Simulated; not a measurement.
input.yaml

```yaml
crystal:
  lattice:
    - [5.6153944727, 0.0, 0.0]
    - [-1.3775184133, 6.2347826813, 0.0]
    - [0.0, 0.0, 25.0870991952]
  atoms:
    - { symbol: Ti, position: [0.6944543994, 0.7544565211, 0.2989584384] }
    - { symbol: Al, position: [0.1865884344, 0.7223912535, 0.3007997285] }
    - { symbol: Al, position: [0.5342430817, 0.1013619859, 0.3364612124] }
    - { symbol: Al, position: [0.0342430817, 0.1013619859, 0.3364612124] }
    - { symbol: Al, position: [0.8818977291, 0.4803327184, 0.3721226963] }
    - { symbol: Ti, position: [0.374031764, 0.4482674507, 0.3739639864] }
    - { symbol: Ti, position: [0.2286974811, 0.855818507, 0.4079842968] }
    - { symbol: Al, position: [0.7208315161, 0.8237532394, 0.4098255869] }
    - { symbol: Al, position: [0.0684861634, 0.2027239718, 0.4454870708] }
    - { symbol: Al, position: [0.5684861634, 0.2027239718, 0.4454870708] }
    - { symbol: Al, position: [0.4161408108, 0.5816947043, 0.4811485547] }
    - { symbol: Ti, position: [0.9082748457, 0.5496294366, 0.4829898448] }
    - { symbol: Ti, position: [0.7629405628, 0.9571804929, 0.5170101552] }
    - { symbol: Al, position: [0.2550745978, 0.9251152253, 0.5188514453] }
    - { symbol: Al, position: [0.6027292451, 0.3040859577, 0.5545129292] }
    - { symbol: Al, position: [0.1027292451, 0.3040859577, 0.5545129292] }
    - { symbol: Al, position: [0.9503838925, 0.6830566902, 0.5901744131] }
    - { symbol: Ti, position: [0.4425179275, 0.6509914226, 0.5920157032] }
    - { symbol: Ti, position: [0.2971836445, 0.0585424788, 0.6260360136] }
    - { symbol: Al, position: [0.7893176795, 0.0264772112, 0.6278773037] }
    - { symbol: Al, position: [0.1369723269, 0.4054479436, 0.6635387876] }
    - { symbol: Al, position: [0.6369723269, 0.4054479436, 0.6635387876] }
    - { symbol: Al, position: [0.4846269742, 0.7844186761, 0.6992002715] }
    - { symbol: Ti, position: [0.9767610092, 0.7523534085, 0.7010415616] }
basis:
  ecutwfc: 420
kpoints:
  mp_grid: { grid: [7, 6, 1] }
hamiltonian:
  xc: pbe
scf:
  occupations: { method: gaussian, width: 0.1 }
output:
  forces: true
  eigenvalues: true
  write_density: true
  write_potential: true
  elf: true
  volumetric_format: npy
relax:
  adjacent_minimum: "off"
  f_tol: 0.02
  max_steps: 60
efield:
  axis: 3
  dipole_correction: true
  ramp_width: 0.04
```

Run as
```bash
dft run input.yaml --threads 2 --pin off --max-ram 5120MiB --backend cpu --events-out ev --progress --plain --runs-dir out
```

All numbers below come from DFT PBE, scalar-relativistic, plane waves, PAW.

Part of what the program printed, abridged:

```
Pseudopotentials: kind: paw
Pseudopotential: Ti, paw, valence charge 12, recommended cutoff 420 eV (normal)
Pseudopotential: Al, paw, valence charge 3, recommended cutoff 420 eV (normal)
Functional definition: PBE
Crystal: 24 atoms, lattice volume = 878.319 Å³
Basis set: ecut = 420 eV, 17225 PW (Γ), exchange–correlation on 80×90×360 points (8 copies of the dense FFT grid, shifted against one another)
Bands: 96, of which v1, the nominal top of the filled ones, is band 72 counted from 1 (71 counted from 0)
Symmetry: 1 space group operations
k-points: 22 of 42 (time reversal used)
Initial density: superposition of atomic densities (neutral atoms: chi_scale 0, normalization atom), corrected by the library's trained network
Initial wavefunctions: pseudopotential atomic-orbital guess
Functional: x = pbe(κ = 0.804, μ = 0.21951497), c = pbe(β = 0.06672455)
SCF iter   1: F=—  HF=-28599.317750 eV  |F-HF|=—  |Δ(HF+E_count)|=         —  Δρ=4.70e-3  dr2=1.11e0  ethr=1.77e-3  p=0.000 e·Å  D=1.82e-12 V/Å  ΔV_dip= 0.00 eV  dr2_dipole=1.78e-6  V_vac-E_F(+/−)=3.91/3.91 eV  ⟨swp⟩=8.4  Hψ=10476  notcnv=0
efield: sawtooth ramp at fractional position 0.9800 (placed from the atoms, in the widest stretch of the axis that holds none; the zero of the levels goes with the place), width 0.0400; the density the first Hamiltonian is built on has a dipole p = 0.000 e·Å; the dipole correction subtracts the counter field D = 1.82e-12 V/Å, which shifts the + side's vacuum level by  0.00 eV against the − side's; the planar-averaged density in the ramp window peaks in size at 6.2e-6 e/Å³
SCF iter   2: F=—  HF=-28599.294356 eV  |F-HF|=—  |Δ(HF+E_count)|=   2.34e-2  Δρ=1.58e-3  dr2=3.83e-2  ethr=7.74e-4  p=0.000 e·Å  D=1.44e-5 V/Å  ΔV_dip= 0.00 eV  dr2_dipole=2.55e-6  V_vac-E_F(+/−)=4.00/4.00 eV  ⟨swp⟩=2.0  Hψ=2602  notcnv=0  defer=133
SCF iter   3: F=—  HF=-28599.293740 eV  |F-HF|=—  |Δ(HF+E_count)|=   6.16e-4  Δρ=5.08e-4  dr2=3.21e-3  ethr=2.66e-5  p=0.000 e·Å  D=6.80e-6 V/Å  ΔV_dip= 0.00 eV  dr2_dipole=8.79e-9  V_vac-E_F(+/−)=3.98/3.98 eV  ⟨swp⟩=3.0  Hψ=4188  notcnv=0  defer=133
SCF iter   4: F=—  HF=-28599.293356 eV  |F-HF|=—  |Δ(HF+E_count)|=   3.85e-4  Δρ=1.76e-4  dr2=5.73e-4  ethr=2.23e-6  p=0.000 e·Å  D=1.24e-6 V/Å  ΔV_dip= 0.00 eV  dr2_dipole=6.14e-9  V_vac-E_F(+/−)=3.98/3.98 eV  ⟨swp⟩=2.0  Hψ=3203  notcnv=0  defer=28
SCF iter   5: F=—  HF=-28599.293364 eV  |F-HF|=—  |Δ(HF+E_count)|=   8.33e-6  Δρ=4.48e-5  dr2=2.97e-5  ethr=3.98e-7  p=0.000 e·Å  D=1.60e-6 V/Å  ΔV_dip= 0.00 eV  dr2_dipole=4.37e-9  V_vac-E_F(+/−)=3.98/3.98 eV  ⟨swp⟩=2.0  Hψ=3011  notcnv=0  defer=9
SCF iter   6: F=-28599.293368 eV  HF=-28599.293373 eV  |F-HF|=5.25e-6  |Δ(HF+E_count)|=   9.23e-6  Δρ=2.04e-5  dr2=7.91e-6  ethr=6.94e-9  p=0.000 e·Å  D=4.41e-7 V/Å  ΔV_dip= 0.00 eV  dr2_dipole=3.71e-10  V_vac-E_F(+/−)=3.98/3.98 eV  ⟨swp⟩=25.6  Hψ=24232  notcnv=0
SCF iter   7: F=-28599.293374 eV  HF=-28599.293374 eV  |F-HF|=2.30e-8  |Δ(HF+E_count)|=   8.51e-7  Δρ=4.93e-6  dr2=3.42e-7  ethr=5.49e-9  p=0.000 e·Å  D=2.62e-7 V/Å  ΔV_dip= 0.00 eV  dr2_dipole=9.26e-12  V_vac-E_F(+/−)=3.98/3.98 eV  ⟨swp⟩=12.0  Hψ=16942  notcnv=0
SCF 1 converged in 7 iterations: F = -28599.293374 eV  dr2 = 3.42e-7
relax step   1: F+E_penalty+E_count = -28599.29337421 eV  Δ(F+E_penalty+E_count) = +0.000e0 eV  max|allowed force component| = 1.082e0 eV/Å  Δτ_max = 0.0000 Å  (7 SCF iters, dr2 threshold 1.00e-5 eV, accepted)
Initial density: handed on by an earlier stage of this run
Initial wavefunctions: those handed on with the density
SCF iter   1: F=—  HF=-28600.028659 eV  |F-HF|=—  |Δ(HF+E_count)|=         —  Δρ=9.54e-3  dr2=1.96e0  ethr=1.29e-3  p=0.000 e·Å  D=2.62e-7 V/Å  ΔV_dip= 0.00 eV  dr2_dipole=1.21e-8  V_vac-E_F(+/−)=4.03/4.03 eV  ⟨swp⟩=1.2  Hψ=7156  notcnv=0  defer=299
efield: sawtooth ramp at fractional position 0.9800 (handed on by an earlier solve), width 0.0400; the density the first Hamiltonian is built on has a dipole p = 0.000 e·Å; the dipole correction subtracts the counter field D = 2.62e-7 V/Å, which shifts the + side's vacuum level by  0.00 eV against the − side's; the planar-averaged density in the ramp window peaks in size at 2.3e-6 e/Å³
SCF iter   2: F=—  HF=-28599.931791 eV  |F-HF|=—  |Δ(HF+E_count)|=   9.69e-2  Δρ=4.92e-3  dr2=6.17e-1  ethr=1.29e-3  p= 0.000 e·Å  D=-7.77e-6 V/Å  ΔV_dip=0.00 eV  dr2_dipole=6.11e-9  V_vac-E_F(+/−)=4.03/4.03 eV  ⟨swp⟩=3.0  Hψ=2864  notcnv=0  defer=299
SCF iter   3: F=—  HF=-28599.874113 eV  |F-HF|=—  |Δ(HF+E_count)|=   5.77e-2  Δρ=1.23e-3  dr2=4.57e-2  ethr=4.28e-4  p= 0.000 e·Å  D=-1.20e-6 V/Å  ΔV_dip=0.00 eV  dr2_dipole=4.96e-7  V_vac-E_F(+/−)=4.08/4.08 eV  ⟨swp⟩=2.1  Hψ=3039  notcnv=0  defer=299
SCF iter   4: F=—  HF=-28599.869892 eV  |F-HF|=—  |Δ(HF+E_count)|=   4.22e-3  Δρ=3.50e-4  dr2=2.53e-3  ethr=3.17e-5  p= 0.000 e·Å  D=-2.33e-6 V/Å  ΔV_dip=0.00 eV  dr2_dipole=1.84e-9  V_vac-E_F(+/−)=4.11/4.11 eV  ⟨swp⟩=2.2  Hψ=3018  notcnv=0  defer=306
SCF iter   5: F=—  HF=-28599.870247 eV  |F-HF|=—  |Δ(HF+E_count)|=   3.54e-4  Δρ=1.01e-4  dr2=1.49e-4  ethr=1.76e-6  p=0.000 e·Å  D=4.78e-7 V/Å  ΔV_dip= 0.00 eV  dr2_dipole=2.64e-9  V_vac-E_F(+/−)=4.12/4.12 eV  ⟨swp⟩=2.3  Hψ=2945  notcnv=0  defer=306
SCF iter   6: F=-28599.870289 eV  HF=-28599.870293 eV  |F-HF|=3.93e-6  |Δ(HF+E_count)|=   4.60e-5  Δρ=3.87e-5  dr2=2.37e-5  ethr=5.08e-8  p= 0.000 e·Å  D=-2.72e-7 V/Å  ΔV_dip=0.00 eV  dr2_dipole=1.37e-10  V_vac-E_F(+/−)=4.12/4.12 eV  ⟨swp⟩=26.0  Hψ=24186  notcnv=0
SCF 2 converged in 6 iterations: F = -28599.870289 eV  dr2 = 2.37e-5
relax step   2: F+E_penalty+E_count = -28599.87028863 eV  Δ(F+E_penalty+E_count) = -5.769e-1 eV  max|allowed force component| = 2.315e-1 eV/Å  Δτ_max = 0.1950 Å  (6 SCF iters, dr2 threshold 7.32e-5 eV, accepted)
SCF iter   1: F=—  HF=-28599.946747 eV  |F-HF|=—  |Δ(HF+E_count)|=         —  Δρ=3.66e-3  dr2=3.15e-1  ethr=1.97e-4  p= 0.000 e·Å  D=-2.72e-7 V/Å  ΔV_dip=0.00 eV  dr2_dipole=2.86e-9  V_vac-E_F(+/−)=4.11/4.11 eV  ⟨swp⟩=2.0  Hψ=7007  notcnv=0  defer=304
efield: sawtooth ramp at fractional position 0.9800 (handed on by an earlier solve), width 0.0400; the density the first Hamiltonian is built on has a dipole p =  0.000 e·Å; the dipole correction subtracts the counter field D = -2.72e-7 V/Å, which shifts the + side's vacuum level by +0.00 eV against the − side's; the planar-averaged density in the ramp window peaks in size at 2.5e-6 e/Å³
SCF iter   2: F=—  HF=-28599.916173 eV  |F-HF|=—  |Δ(HF+E_count)|=   3.06e-2  Δρ=1.63e-3  dr2=3.26e-2  ethr=1.97e-4  p=0.000 e·Å  D=4.58e-7 V/Å  ΔV_dip= 0.00 eV  dr2_dipole=1.08e-8  V_vac-E_F(+/−)=4.15/4.15 eV  ⟨swp⟩=2.1  Hψ=2806  notcnv=0  defer=304
   ...
SCF iter   2: F=—  HF=-28599.944906 eV  |F-HF|=—  |Δ(HF+E_count)|=   6.35e-3  Δρ=8.10e-4  dr2=7.46e-3  ethr=4.83e-5  p= 0.000 e·Å  D=-1.67e-6 V/Å  ΔV_dip=0.00 eV  dr2_dipole=1.98e-9  V_vac-E_F(+/−)=4.13/4.13 eV  ⟨swp⟩=2.4  Hψ=3657  notcnv=0  defer=309
SCF iter   3: F=—  HF=-28599.943623 eV  |F-HF|=—  |Δ(HF+E_count)|=   1.28e-3  Δρ=2.40e-4  dr2=8.91e-4  ethr=5.18e-6  p=0.000 e·Å  D=2.03e-6 V/Å  ΔV_dip= 0.00 eV  dr2_dipole=3.34e-11  V_vac-E_F(+/−)=4.13/4.13 eV  ⟨swp⟩=2.0  Hψ=3290  notcnv=0  defer=309
SCF iter   4: F=—  HF=-28599.943382 eV  |F-HF|=—  |Δ(HF+E_count)|=   2.42e-4  Δρ=6.81e-5  dr2=5.63e-5  ethr=6.19e-7  p=0.000 e·Å  D=7.66e-7 V/Å  ΔV_dip= 0.00 eV  dr2_dipole=2.79e-9  V_vac-E_F(+/−)=4.13/4.13 eV  ⟨swp⟩=3.1  Hψ=3790  notcnv=0  defer=309
SCF iter   5: F=—  HF=-28599.943401 eV  |F-HF|=—  |Δ(HF+E_count)|=   1.98e-5  Δρ=2.73e-5  dr2=1.05e-5  ethr=3.91e-8  p=0.000 e·Å  D=5.93e-7 V/Å  ΔV_dip= 0.00 eV  dr2_dipole=5.30e-10  V_vac-E_F(+/−)=4.13/4.13 eV  ⟨swp⟩=2.2  Hψ=3175  notcnv=0  defer=309
SCF iter   6: F=-28599.943405 eV  HF=-28599.943405 eV  |F-HF|=3.29e-8  |Δ(HF+E_count)|=   3.90e-6  Δρ=7.32e-6  dr2=7.51e-7  ethr=8.19e-10  p=0.000 e·Å  D=1.68e-7 V/Å  ΔV_dip= 0.00 eV  dr2_dipole=1.34e-10  V_vac-E_F(+/−)=4.13/4.13 eV  ⟨swp⟩=22.9  Hψ=21360  notcnv=0
SCF 4 converged in 6 iterations: F = -28599.943405 eV  dr2 = 7.51e-7
relax step   4: F+E_penalty+E_count = -28599.94340541 eV  Δ(F+E_penalty+E_count) = -3.250e-2 eV  max|allowed force component| = 2.687e-2 eV/Å  Δτ_max = 0.0940 Å  (6 SCF iters, dr2 threshold 1.18e-6 eV, accepted)
SCF iter   1: F=—  HF=-28599.944677 eV  |F-HF|=—  |Δ(HF+E_count)|=         —  Δρ=3.41e-4  dr2=3.13e-3  ethr=9.93e-6  p=0.000 e·Å  D=1.68e-7 V/Å  ΔV_dip= 0.00 eV  dr2_dipole=5.21e-10  V_vac-E_F(+/−)=4.13/4.13 eV  ⟨swp⟩=2.0  Hψ=3678  notcnv=0  defer=126
efield: sawtooth ramp at fractional position 0.9800 (handed on by an earlier solve), width 0.0400; the density the first Hamiltonian is built on has a dipole p = 0.000 e·Å; the dipole correction subtracts the counter field D = 1.68e-7 V/Å, which shifts the + side's vacuum level by  0.00 eV against the − side's; the planar-averaged density in the ramp window peaks in size at 2.6e-6 e/Å³
SCF iter   2: F=—  HF=-28599.944402 eV  |F-HF|=—  |Δ(HF+E_count)|=   2.75e-4  Δρ=1.30e-4  dr2=2.07e-4  ethr=2.17e-6  p= 0.000 e·Å  D=-2.98e-7 V/Å  ΔV_dip=0.00 eV  dr2_dipole=3.42e-10  V_vac-E_F(+/−)=4.13/4.13 eV  ⟨swp⟩=2.1  Hψ=3113  notcnv=0  defer=123
SCF iter   3: F=—  HF=-28599.944400 eV  |F-HF|=—  |Δ(HF+E_count)|=   1.62e-6  Δρ=5.45e-5  dr2=6.73e-5  ethr=1.44e-7  p=0.000 e·Å  D=6.30e-7 V/Å  ΔV_dip= 0.00 eV  dr2_dipole=5.63e-13  V_vac-E_F(+/−)=4.13/4.13 eV  ⟨swp⟩=3.0  Hψ=4240  notcnv=0  defer=123
SCF iter   4: F=—  HF=-28599.944269 eV  |F-HF|=—  |Δ(HF+E_count)|=   1.31e-4  Δρ=1.82e-5  dr2=8.12e-6  ethr=4.67e-8  p=0.000 e·Å  D=2.02e-7 V/Å  ΔV_dip= 0.00 eV  dr2_dipole=6.20e-10  V_vac-E_F(+/−)=4.13/4.13 eV  ⟨swp⟩=2.8  Hψ=3416  notcnv=0  defer=123
SCF iter   5: F=—  HF=-28599.944269 eV  |F-HF|=—  |Δ(HF+E_count)|=   1.33e-7  Δρ=4.02e-6  dr2=3.34e-7  ethr=5.64e-9  p=0.000 e·Å  D=1.39e-7 V/Å  ΔV_dip= 0.00 eV  dr2_dipole=2.95e-12  V_vac-E_F(+/−)=4.13/4.13 eV  ⟨swp⟩=2.8  Hψ=2647  notcnv=0  defer=123
SCF iter   6: F=-28599.944269 eV  HF=-28599.944269 eV  |F-HF|=6.52e-9  |Δ(HF+E_count)|=   1.24e-7  Δρ=1.24e-6  dr2=2.93e-8  ethr=6.94e-11  p=0.000 e·Å  D=4.24e-8 V/Å  ΔV_dip= 0.00 eV  dr2_dipole=1.03e-11  V_vac-E_F(+/−)=4.13/4.13 eV  ⟨swp⟩=18.5  Hψ=17862  notcnv=0
SCF 5 converged in 6 iterations: F = -28599.944269 eV  dr2 = 2.93e-8
relax step   5: F+E_penalty+E_count = -28599.94426874 eV  Δ(F+E_penalty+E_count) = -8.633e-4 eV  max|allowed force component| = 6.860e-3 eV/Å  Δτ_max = 0.0116 Å  (6 SCF iters, accepted)
WARN: The output density's exchange-correlation potential varies sharply where the density is thin. Do not read a vacuum level from v_tot or v_xc, or from such a field of the output density. On a cell that repeats whose density bears no net charge and no dipole along the vacuum's axis use v_es (v_loc + v_h of the components); under efield.dipole_correction with no amplitude use v_es + v_field, which holds any external_charges[].barrier, or the levels of the report's work_function block, which leave it out; under a non-zero efield.amplitude the vacuum is tilted and has no level; on a cell that repeats and bears such a dipole with no correction it is tilted too, and efield.dipole_correction wi ...
SCF converged after 6 iterations
Free energy (F): -28599.944269 eV
Harris-Foulkes:  -28599.944269 eV  (|F-HF|=6.52e-9)
Internal energy: -28599.852294 eV  (E = F + TS)
E sigma→0 (E₀):  -28599.898281 eV
Entropy (-TS):   -0.091975 eV (-3.832 meV/atom)
Fermi energy:    2.174103 eV
Dipole field:    D = -0.000002 V/Å  (p = -0.000010 e·Å, saw-weighted, corrected)
Work function:   Φ+ = 4.1349 eV   Φ− = 4.1349 eV
Levels:          The Fermi level and band energies are counted from a zero that moves with the ramp; work functions are not
--- Per-component energies (eV) ---
  E_band       = -2422.982224
  E_kinetic    = 2534.621439
  E_local      = -80683.760100  (includes V_loc(G=0)·N_el)
  E_nonlocal   = 240.086417
  E_hartree    = 39173.718587
  E_xc         = -1408.486270
  E_vxc        = -1429.201134  (∫ρ·V_xc dr)
  E_paw        = -15863.637906  (= ΣΔE_a)
  E_vpaw       = -1432.154698  (= ΣTr[D̂ρ^β])
  E_aug_tail   = 0.000946  (compensation charges beyond the density's cutoff)
  E_efield     = 0.000000  (sawtooth field / dipole correction)
  E_vefield    = 0.000000  (∫n·V_field dr)
  E_ewald      = 27407.604594
  E_smearing   = -0.091975  (= −TS)
--- Forces (eV/Å), atoms counted from 1 ---
  atom   1  Ti    -0.00339608    -0.00303956    -0.00438612
  atom   2  Al     0.00182955     0.00545161     0.00238248
  atom   3  Al     0.00054064     0.00208833    -0.00023829
  atom   4  Al    -0.00200518    -0.00388251     0.00107074
  atom   5  Al    -0.00024303    -0.00551814     0.00304008
  atom   6  Ti     0.00509202     0.00253974     0.00448079
  atom   7  Ti    -0.00492614    -0.00048798    -0.00181915
  atom   8  Al     0.00271851     0.00559904    -0.00237497
  atom   9  Al     0.00225761     0.00186138     0.00227344
  atom  10  Al    -0.00265845     0.00319426    -0.00376135
  atom  11  Al    -0.00204230    -0.00012055     0.00115147
  atom  12  Ti     0.00545324    -0.00024432     0.00686045
  atom  13  Ti    -0.00545932     0.00024277    -0.00685693
  atom  14  Al     0.00204610     0.00012316    -0.00114536
  atom  15  Al    -0.00226022    -0.00186783    -0.00227206
  atom  16  Al     0.00265977    -0.00319588     0.00376112
  atom  17  Al    -0.00271628    -0.00560461     0.00237561
  atom  18  Ti     0.00492252     0.00049344     0.00181079
  atom  19  Ti    -0.00508249    -0.00253379    -0.00448947
  atom  20  Al     0.00023395     0.00552013    -0.00303706
  atom  21  Al    -0.00054687    -0.00208513     0.00023989
  atom  22  Al     0.00201279     0.00387933    -0.00107039
  atom  23  Al    -0.00183142    -0.00544895    -0.00238000
  atom  24  Ti     0.00339813     0.00303389     0.00438688
--- Band table (eV; the first three rows and the last of 22) ---
  k-point 0: bands = ["-54.7404", "-54.7404", "-54.5196", "-54.5133", "-54.5012", "-54.4937", "-54.4127", "-54.4127", "-31.2333", "-31.2333", "-30.9895", "-30.9895", "-30.8896", "-30.8892", "-30.8856", "-30.8854", "-30.8742", "-30.8594", "-30.8474", "-30.8424", "-30.8263", "-30.8086", "-30.8016", "-30.7820", "-30.7806", "-30.7044", "-30.6859", "-30.6701", "-30.6212", "-30.6212", "-30.6010", "-30.6010", "-7.3799", "-6.5340", "-5.3984", "-4.0486", "-3.6971", "-3.5867", "-3.2919", "-3.0975", "-2.8705", "-2.6832", "-2.3988", "-2.2512", "-2.1221", "-1.8494", "-1.4211", "-1.0018", "-0.8056", "-0.7719", "-0.5793", "-0.4685", "-0.0852", "-0.0486", "0.0982", "0.2385", "0.2792", "0.5363", "0.6602", "0 ...
  k-point 1: bands = ["-54.7404", "-54.7404", "-54.5195", "-54.5133", "-54.5011", "-54.4938", "-54.4127", "-54.4127", "-31.2333", "-31.2333", "-30.9895", "-30.9895", "-30.8896", "-30.8891", "-30.8857", "-30.8851", "-30.8740", "-30.8595", "-30.8480", "-30.8410", "-30.8247", "-30.8081", "-30.8013", "-30.7821", "-30.7806", "-30.7043", "-30.6855", "-30.6722", "-30.6211", "-30.6211", "-30.6020", "-30.6019", "-7.2802", "-6.4407", "-5.3196", "-4.6350", "-4.0869", "-3.7945", "-3.3855", "-2.9759", "-2.6810", "-2.5321", "-2.3160", "-1.9652", "-1.8982", "-1.7509", "-1.4735", "-1.0184", "-0.8885", "-0.6564", "-0.4276", "-0.3796", "-0.1348", "-0.0886", "0.1222", "0.2190", "0.3721", "0.5441", "0.7300", "0 ...
  k-point 2: bands = ["-54.7404", "-54.7404", "-54.5192", "-54.5134", "-54.5010", "-54.4941", "-54.4128", "-54.4128", "-31.2333", "-31.2333", "-30.9895", "-30.9895", "-30.8896", "-30.8890", "-30.8858", "-30.8849", "-30.8737", "-30.8598", "-30.8486", "-30.8391", "-30.8215", "-30.8071", "-30.8006", "-30.7822", "-30.7806", "-30.7043", "-30.6843", "-30.6769", "-30.6207", "-30.6207", "-30.6040", "-30.6039", "-7.0020", "-6.1951", "-5.4714", "-5.1244", "-4.6474", "-3.9600", "-3.6678", "-3.1840", "-2.6495", "-2.4482", "-2.0709", "-1.9279", "-1.5478", "-1.3439", "-1.0985", "-0.9396", "-0.7815", "-0.5248", "-0.4128", "-0.2314", "-0.1438", "0.0238", "0.1885", "0.3118", "0.4788", "0.5970", "0.7169", "0. ...
  k-point 21: bands = ["-54.7404", "-54.7404", "-54.5191", "-54.5136", "-54.5015", "-54.4936", "-54.4127", "-54.4127", "-31.2334", "-31.2333", "-30.9896", "-30.9896", "-30.8971", "-30.8905", "-30.8880", "-30.8784", "-30.8676", "-30.8638", "-30.8491", "-30.8403", "-30.8258", "-30.8078", "-30.8000", "-30.7823", "-30.7812", "-30.7041", "-30.6861", "-30.6718", "-30.6213", "-30.6212", "-30.6020", "-30.6019", "-6.5130", "-5.7787", "-5.6195", "-4.6388", "-4.3988", "-4.0378", "-3.6988", "-3.4095", "-3.2248", "-3.1154", "-2.6207", "-2.3385", "-1.9655", "-1.7596", "-1.7169", "-1.2581", "-1.1174", "-0.7986", "-0.5763", "-0.4172", "-0.2408", "0.1024", "0.3632", "0.4091", "0.6243", "0.7198", "0.8315", "0 ...
--- Relaxed structure (5 steps of the walk, 5 accepted, 0 SCFs on fresh bases) ---
  F+E_penalty+E_count = -28599.94426874 eV   max|allowed force component| = 6.860e-3 eV/Å
  atoms:
    - { symbol: Ti, position: [0.68610542, 0.74363736, 0.30599122] }
    - { symbol: Al, position: [0.19697146, 0.73682088, 0.29932112] }
    - { symbol: Al, position: [0.53686010, 0.11604204, 0.32929794] }
    - { symbol: Al, position: [0.03079356, 0.10416389, 0.33042359] }
    - { symbol: Al, position: [0.88404288, 0.47703058, 0.36985152] }
    - { symbol: Ti, position: [0.37669030, 0.46094935, 0.37476601] }
    - { symbol: Ti, position: [0.22781026, 0.84853369, 0.41060508] }
    - { symbol: Al, position: [0.72587635, 0.82880175, 0.41029901] }
    - { symbol: Al, position: [0.06711696, 0.20310192, 0.44345396] }
    - { symbol: Al, position: [0.56932338, 0.20303237, 0.44358926] }
    - { symbol: Al, position: [0.41801624, 0.57941601, 0.48162619] }
    - { symbol: Ti, position: [0.90955140, 0.54977115, 0.48318477] }
    - { symbol: Ti, position: [0.76166413, 0.95703878, 0.51681521] }
    - { symbol: Al, position: [0.25319912, 0.92739384, 0.51837379] }
    - { symbol: Al, position: [0.60409846, 0.30370804, 0.55654604] }
    - { symbol: Al, position: [0.10189202, 0.30377754, 0.55641074] }
    - { symbol: Al, position: [0.94533900, 0.67800832, 0.58970098] }
    - { symbol: Ti, position: [0.44340520, 0.65827610, 0.58939494] }
    - { symbol: Ti, position: [0.29452485, 0.04586049, 0.62523401] }
    - { symbol: Al, position: [0.78717272, 0.02977934, 0.63014843] }
    - { symbol: Al, position: [0.13435527, 0.39076778, 0.67070206] }
    - { symbol: Al, position: [0.64042175, 0.40264613, 0.66957639] }
    - { symbol: Al, position: [0.47424406, 0.76998898, 0.70067887] }
    - { symbol: Ti, position: [0.98510988, 0.76317268, 0.69400876] }
```

The relaxation met its thresholds.

It took 16 min on 2 threads of Arm Neoverse V2, on a shared host, peak memory 2.3 GiB.